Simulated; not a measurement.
Set up this calculation, as the native input.

```yaml
Task: relaxation of cell and atoms
Functional: PBEsol
Potentials_or_basis: built-in PAW
Cutoff: "420 eV (not typed: the program's choice for these potentials)"
k_mesh: 7 × 7 × 7
Occupations: fermi-dirac, width 0.05 eV
Spin: no spin polarisation
```

The system is TaF3.

```
Ta F
1.0
     3.90120    0.00000    0.00000
     0.00000    3.90120    0.00000
     0.00000    0.00000    3.90120
Ta F
1 3
Direct
  0.00000 0.00000 0.00000
  0.00000 0.00000 0.50000
  0.00000 0.50000 0.00000
  0.50000 0.00000 0.00000
```

These files were run (other wordings do the same):

input.yaml

```yaml
crystal:
  lattice:
    - [3.9012, 0.0, 0.0]
    - [0.0, 3.9012, 0.0]
    - [0.0, 0.0, 3.9012]
  atoms:
    - { symbol: Ta, position: [0.0, 0.0, 0.0] }
    - { symbol: F, position: [0.0, 0.0, 0.5] }
    - { symbol: F, position: [0.0, 0.5, 0.0] }
    - { symbol: F, position: [0.5, 0.0, 0.0] }
hamiltonian:
  xc: pbesol
  pseudopotentials: { kind: paw }
kpoints:
  mp_grid: { grid: [7, 7, 7] }
scf:
  occupations: { method: fermi_dirac, width: 0.05 }
output:
  forces: true
  stress: true
  eigenvalues: true
relax:
  f_tol: 0.01
  max_steps: 40
  cell: { stress_tol: 0.05 }
```

Potentials or basis: built-in PAW.

Launch:

```console
$ dft run input.yaml --threads 2 --pin off --max-ram 5632MiB --backend cpu --events-out ev --progress --plain --runs-dir out
```

It gave:

```
Relaxed volume                         : 16.94 Å³/atom
Relaxed cell                           : a = 4.077 Å, b = 4.077 Å, c = 4.077 Å, α = 90.00°, β = 90.00°, γ = 90.00°
Space group after relaxing (to 0.05 Å) : Pm-3m (No. 221)
Energy gained by relaxing              : 119.8 meV/atom
Ionic steps                            : 8
Pressure after relaxing                : 0.0 GPa
Band gap on the k mesh                 : none (metal or under the smearing width)
```

Caveat: the plane-wave basis is chosen anew once the cell has moved, so the energies of steps on either side of that aren't comparable; the pressure holds a Pulay correction of +0.6 GPa for the finite cutoff; the PAW data sets come from PBE, with cores solved anew for the run's functional, which leaves a small shift of forces and pressure.

Wall time 10 s on 2 threads of Arm Neoverse V1, with other jobs on the host, peak memory 0.33 GiB.
